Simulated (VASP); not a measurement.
# HfB12 (Fm-3m) in VASP: settings compared

One crystal, HfB12, is run at these levels: PBE, r2SCAN; tasks: electric field gradients.

Program: VASP 6.6.1. These are calculated values, not measurements. Logs are shortened: lines on timing, memory, paths and dates and some standing lists are left out, and cuts for length are marked.

## (1) Starting point

Symmetry: Fm-3m, No. 225, cubic system. The conventional cell has a = 7.370 Å, b = 7.370 Å, c = 7.370 Å, α = 90.00°, β = 90.00°, γ = 90.00°. Hf (site symmetry m-3m) is surrounded by 24 B at 2.74 Å. B (site symmetry mm2) has 5 B at 1.67 to 1.77 Å as nearest neighbours.

The cell comes from a database or a generator and needn't be the stable form of this composition.

## (2) Electric field gradients, PBE

Input file INCAR:

```
SYSTEM = HfB12
PREC = Accurate
ENCUT = 520
EDIFF = 1E-8
ISMEAR = -1
SIGMA = 0.05
LREAL = .False.
LASPH = .True.
NELM = 100
ALGO = Fast
ISIF = 2
LWAVE = .False.
LCHARG = .False.
GGA = PE
LEFG = .True.
NBANDS = 35
```

Input file KPOINTS:

```
regular mesh
0
Gamma
  8 8 8
  0 0 0
```

Input file POSCAR:

```
HfB12
1.0
    0.0000000000      3.6850755331      3.6850755331
    3.6850755331      0.0000000000      3.6850755331
    3.6850755331      3.6850755331      0.0000000000
Hf B
1 12
Direct
    0.0000000000      0.0000000000      0.0000000000
    0.5000000000      0.8395695800      0.5000000000
    0.8395695800      0.5000000000      0.5000000000
    0.5000000000      0.8395695800      0.1604304200
    0.1604304200      0.5000000000      0.8395695800
    0.8395695800      0.5000000000      0.1604304200
    0.5000000000      0.5000000000      0.8395695800
    0.1604304200      0.8395695800      0.5000000000
    0.5000000000      0.1604304200      0.8395695800
    0.5000000000      0.5000000000      0.1604304200
    0.8395695800      0.1604304200      0.5000000000
    0.1604304200      0.5000000000      0.5000000000
    0.5000000000      0.1604304200      0.5000000000
```

Potentials or basis: VASP PAW PBE potentials, release 64 (Hf_pv, B).

Run with:

```
> cat potpaw_PBE.64/Hf_pv/POTCAR potpaw_PBE.64/B/POTCAR > POTCAR
> mpirun -np 1 vasp_std > vasp.out
```

OUTCAR:

```text
SYSTEM = HfB12
   PREC = Accurate
   ENCUT = 520
   EDIFF = 1E-8
   ISMEAR = -1
   LREAL = .False.
   LASPH = .True.
   NELM = 100
   ISIF = 2
   GGA = PE

 ion  position               nearest neighbor table
   1  0.000  0.000  0.000-   4 2.74   5 2.74   6 2.74   8 2.74   9 2.74  11 2.74   2 2.74   3 2.74
                             8 2.74  11 2.74  12 2.74  13 2.74   3 2.74   5 2.74   6 2.74   7 2.74
   2  0.500  0.840  0.500-  13 1.67   4 1.77   7 1.77   8 1.77   3 1.77   1 2.74   1 2.74
   3  0.840  0.500  0.500-  12 1.67   6 1.77   7 1.77  11 1.77   2 1.77   1 2.74   1 2.74
   4  0.500  0.840  0.160-   9 1.67   6 1.77   8 1.77   2 1.77  10 1.77   1 2.74   1 2.74
   5  0.160  0.500  0.840-   6 1.67   7 1.77   8 1.77   9 1.77  12 1.77   1 2.74   1 2.74
   6  0.840  0.500  0.160-   5 1.67   4 1.77   3 1.77  10 1.77  11 1.77   1 2.74   1 2.74
   7  0.500  0.500  0.840-  10 1.67   3 1.77   5 1.77   9 1.77   2 1.77   1 2.74   1 2.74
   8  0.160  0.840  0.500-  11 1.67   4 1.77   5 1.77   2 1.77  12 1.77   1 2.74   1 2.74
   9  0.500  0.160  0.840-   4 1.67   5 1.77   7 1.77  11 1.77  13 1.77   1 2.74   1 2.74
  10  0.500  0.500  0.160-   7 1.67   6 1.77   4 1.77  12 1.77  13 1.77   1 2.74   1 2.74
  11  0.840  0.160  0.500-   8 1.67   6 1.77   3 1.77   9 1.77  13 1.77   1 2.74   1 2.74
  12  0.160  0.500  0.500-   3 1.67   5 1.77   8 1.77  10 1.77  13 1.77   1 2.74   1 2.74
  13  0.500  0.160  0.500-   2 1.67   9 1.77  10 1.77  11 1.77  12 1.77   1 2.74   1 2.74

  LATTYP: Found a face centered cubic cell.
 ALAT       =     7.3701510662

  Lattice vectors:

 A1 = (   0.0000000000,   3.6850755331,   3.6850755331)
 A2 = (   3.6850755331,   0.0000000000,   3.6850755331)
 A3 = (   3.6850755331,   3.6850755331,   0.0000000000)

Analysis of symmetry for initial positions (statically):
=====================================================================
 Subroutine PRICEL returns:
 Original cell was already a primitive cell.

 Routine SETGRP: Setting up the symmetry group for a
 face centered cubic supercell.

 Subroutine GETGRP returns: Found 48 space group operations
 (whereof 48 operations were pure point group operations)
 out of a pool of 48 trial point group operations.

The static configuration has the point symmetry O_h .

Analysis of symmetry for dynamics (positions and initial velocities):
=====================================================================
 Subroutine PRICEL returns:
 Original cell was already a primitive cell.

 Routine SETGRP: Setting up the symmetry group for a
 face centered cubic supercell.

 Subroutine GETGRP returns: Found 48 space group operations
 (whereof 48 operations were pure point group operations)
 out of a pool of 48 trial point group operations.

The dynamic configuration has the point symmetry O_h .

 Subroutine INISYM returns: Found 48 space group operations
 (whereof 48 operations are pure point group operations),
 and found     1 'primitive' translations

----------------------------------------------------------------------------------------

                                     Primitive cell

  volume of cell :     100.0850

  direct lattice vectors                    reciprocal lattice vectors
     0.000000000  3.685075533  3.685075533    -0.135682429  0.135682429  0.135682429
     3.685075533  0.000000000  3.685075533     0.135682429 -0.135682429  0.135682429
     3.685075533  3.685075533  0.000000000     0.135682429  0.135682429 -0.135682429

  length of vectors
     5.211483797  5.211483797  5.211483797     0.235008861  0.235008861  0.235008861

  position of ions in fractional coordinates (direct lattice)
     0.000000000  0.000000000  0.000000000
     0.500000000  0.839569580  0.500000000
     0.839569580  0.500000000  0.500000000
     0.500000000  0.839569580  0.160430420
     0.160430420  0.500000000  0.839569580
     0.839569580  0.500000000  0.160430420
     0.500000000  0.500000000  0.839569580
     0.160430420  0.839569580  0.500000000
     0.500000000  0.160430420  0.839569580
     0.500000000  0.500000000  0.160430420
     0.839569580  0.160430420  0.500000000
     0.160430420  0.500000000  0.500000000
     0.500000000  0.160430420  0.500000000
[... 121 lines left out ...]
  energy-cutoff  :      520.00
  volume of cell :      100.09
 maximum number of plane-waves:      2733
   NGX = 19   NGY = 19   NGZ = 19

 number of electron      46.0000001 magnetization

 Free energy of the ion-electron system (eV)
  ---------------------------------------------------
  ext. energy  EPLUGINS =         0.00000000
  ---------------------------------------------------
  free energy    TOTEN  =       -92.90867290 eV

  energy without entropy =      -92.90540151  energy(sigma->0) =      -92.90703721

 E-fermi :   7.0747     XC(G=0): -12.0272

 val. band max:        6.9996994052   @ k =  -0.3750   0.2500   0.0000
 cond. band min:       7.3021715289   @ k =   0.5000   0.1250   0.0000
 fundamental gap:      0.3024721238
 Fermi energy:         7.0746843673

 k-point     1 :       0.0000    0.0000    0.0000
  band No.  band energies     occupation
      1     -24.7584      2.00000
      2     -24.7584      2.00000
      3     -24.7584      2.00000
      4      -8.7572      2.00000
      5      -3.3730      2.00000
      6      -3.3730      2.00000
[... 901 lines left out ...]
     34      13.4854      0.00000
     35      13.8780      0.00000

 [... further k-points ...]

------------------------ aborting loop because EDIFF is reached ----------------------------------------

  FORCE on cell =-STRESS in cart. coord.  units (eV):
  Direction    XX          YY          ZZ          XY          YZ          ZX
  --------------------------------------------------------------------------------------
  -------------------------------------------------------------------------------------
  Total        0.6892031      0.6892031      0.6892031      0.0000000     -0.0000000      0.0000000
  in kB       11.0328731     11.0328731     11.0328731      0.0000000     -0.0000000      0.0000000
  external PRESSURE =      11.0328731 kB  Pullay stress =       0.0000000 kB

 VOLUME and BASIS-vectors are now :
 -----------------------------------------------------------------------------
  energy-cutoff  :      520.00
  volume of cell :      100.09
      direct lattice vectors                 reciprocal lattice vectors
     0.000000000  3.685075533  3.685075533    -0.135682429  0.135682429  0.135682429
     3.685075533  0.000000000  3.685075533     0.135682429 -0.135682429  0.135682429
     3.685075533  3.685075533  0.000000000     0.135682429  0.135682429 -0.135682429

 POSITION                                       TOTAL-FORCE (eV/Angst)
 -----------------------------------------------------------------------------------
      0.00000      0.00000      0.00000         0.000000     -0.000000     -0.000000
      4.93642      3.68508      4.93642        -0.029646     -0.000000     -0.029646
      3.68508      4.93642      4.93642         0.000000     -0.029646     -0.029646
      3.68508      2.43374      4.93642         0.000000      0.029646     -0.029646
      4.93642      3.68508      2.43374        -0.029646     -0.000000      0.029646
      2.43374      3.68508      4.93642         0.029646     -0.000000     -0.029646
      4.93642      4.93642      3.68508        -0.029646     -0.029646     -0.000000
      4.93642      2.43374      3.68508        -0.029646      0.029646     -0.000000
      3.68508      4.93642      2.43374         0.000000     -0.029646      0.029646
      2.43374      2.43374      3.68508         0.029646      0.029646     -0.000000
      2.43374      4.93642      3.68508         0.029646     -0.029646     -0.000000
      3.68508      2.43374      2.43374         0.000000      0.029646      0.029646
      2.43374      3.68508      2.43374         0.029646      0.000000      0.029646
 -----------------------------------------------------------------------------------
    total drift:                               -0.000000     -0.000000     -0.000000

  FREE ENERGIE OF THE ION-ELECTRON SYSTEM (eV)
  ---------------------------------------------------
  free  energy   TOTEN  =       -92.9086729031 eV

  energy  without entropy=      -92.9054015132  energy(sigma->0) =      -92.90703721

 Electric field gradients (V/A^2)
---------------------------------------------------------------------
 ion       V_xx      V_yy      V_zz      V_xy      V_xz      V_yz
---------------------------------------------------------------------
   1      -0.000     0.000    -0.000    -0.000    -0.000    -0.000
   2       0.372    -0.743     0.372     0.000   -12.922     0.000
   3      -0.743     0.372     0.372     0.000     0.000   -12.922
   4      -0.743     0.372     0.372     0.000     0.000    12.922
   5       0.372    -0.743     0.372     0.000    12.922     0.000
   6       0.372    -0.743     0.372     0.000    12.922     0.000
   7       0.372     0.372    -0.743   -12.922     0.000     0.000
   8       0.372     0.372    -0.743    12.922     0.000     0.000
   9      -0.743     0.372     0.372     0.000     0.000    12.922
  10       0.372     0.372    -0.743   -12.922     0.000     0.000
  11       0.372     0.372    -0.743    12.922     0.000     0.000
  12      -0.743     0.372     0.372     0.000     0.000   -12.922
  13       0.372    -0.743     0.372     0.000   -12.922     0.000
---------------------------------------------------------------------

 Electric field gradients after diagonalization (V/A^2)
 (convention: |V_zz| > |V_xx| > |V_yy|)
----------------------------------------------------------------------
 ion       V_xx      V_yy      V_zz     asymmetry (V_yy - V_xx)/ V_zz
----------------------------------------------------------------------
   1       0.000     0.000    -0.000       0.000
   2     -12.551    -0.743    13.294       0.888
   3     -12.551    -0.743    13.294       0.888
   4     -12.551    -0.743    13.294       0.888
   5     -12.551    -0.743    13.294       0.888
   6     -12.551    -0.743    13.294       0.888
   7     -12.551    -0.743    13.294       0.888
   8     -12.551    -0.743    13.294       0.888
   9     -12.551    -0.743    13.294       0.888
  10     -12.551    -0.743    13.294       0.888
  11     -12.551    -0.743    13.294       0.888
  12     -12.551    -0.743    13.294       0.888
  13     -12.551    -0.743    13.294       0.888
----------------------------------------------------------------------

           NMR quadrupolar parameters

 Cq : quadrupolar parameter    Cq=e*Q*V_zz/h
 eta: asymmetry parameters     (V_yy - V_xx)/ V_zz
 Q  : nuclear electric quadrupole moment in mb (millibarn)
----------------------------------------------------------------------
 ion       Cq(MHz)       eta       Q (mb)
----------------------------------------------------------------------
   1      -0.000       0.000       1.000
   2       0.032       0.888       1.000
   3       0.032       0.888       1.000
   4       0.032       0.888       1.000
   5       0.032       0.888       1.000
   6       0.032       0.888       1.000
   7       0.032       0.888       1.000
   8       0.032       0.888       1.000
   9       0.032       0.888       1.000
  10       0.032       0.888       1.000
  11       0.032       0.888       1.000
  12       0.032       0.888       1.000
  13       0.032       0.888       1.000
----------------------------------------------------------------------
```

It took 5.8 min on 1 thread of Intel Xeon Platinum 8375C at 2.90GHz (Ice Lake), shared host; peak memory 0.28 GiB.

What came out:

| Item | Value |
| --- | --- |
| Free energy | -92.9087 eV |
| Pressure | 1.1 GPa |
| Largest force | 0.042 eV/Å |
| Band gap on the k mesh | none (metal or under the smearing width) |

Forces in eV/Å, atoms in the order of the input:
```
Hf   0.000  0.000  0.000
B   -0.030  0.000 -0.030
B    0.000 -0.030 -0.030
B    0.000  0.030 -0.030
B   -0.030  0.000  0.030
B    0.030  0.000 -0.030
B   -0.030 -0.030  0.000
B   -0.030  0.030  0.000
B    0.000 -0.030  0.030
B    0.030  0.030  0.000
B    0.030 -0.030  0.000
B    0.000  0.030  0.030
B    0.030  0.000  0.030
```

Levels at points of the mesh, in eV from the Fermi level:
| k point | band 19 | band 20 | band 21 | band 22 | band 23 | band 24 | band 25 | band 26 | band 27 | band 28 |
| --- | --- | --- | --- | --- | --- | --- | --- | --- | --- | --- |
| (0.00, 0.00, 0.00) | -2.00 | -2.00 | -1.36 | -1.36 | 2.47 | 2.47 | 2.47 | 2.89 | 3.20 | 3.20 |
| (0.50, 0.00, 0.00) | -3.14 | -3.14 | -1.72 | -1.72 | 1.13 | 1.13 | 1.76 | 1.76 | 2.27 | 2.68 |
| (0.50, 0.50, 0.00) | -2.75 | -2.75 | -2.63 | -2.63 | -2.50 | -2.02 | 2.13 | 3.16 | 3.75 | 4.37 |

Electric field gradients, principal values (V/Å²):
| atom | Vxx | Vyy | Vzz |
| --- | --- | --- | --- |
| 1 Hf | 0.000 | 0.000 | 0.000 |
| 2 B | -0.743 | -12.551 | 13.294 |
| 3 B | -0.743 | -12.551 | 13.294 |
| 4 B | -0.743 | -12.551 | 13.294 |
| 5 B | -0.743 | -12.551 | 13.294 |
| 6 B | -0.743 | -12.551 | 13.294 |
| 7 B | -0.743 | -12.551 | 13.294 |
| 8 B | -0.743 | -12.551 | 13.294 |
| 9 B | -0.743 | -12.551 | 13.294 |
| 10 B | -0.743 | -12.551 | 13.294 |
| 11 B | -0.743 | -12.551 | 13.294 |
| 12 B | -0.743 | -12.551 | 13.294 |
| 13 B | -0.743 | -12.551 | 13.294 |

(Part 1 of 2 ends here.)
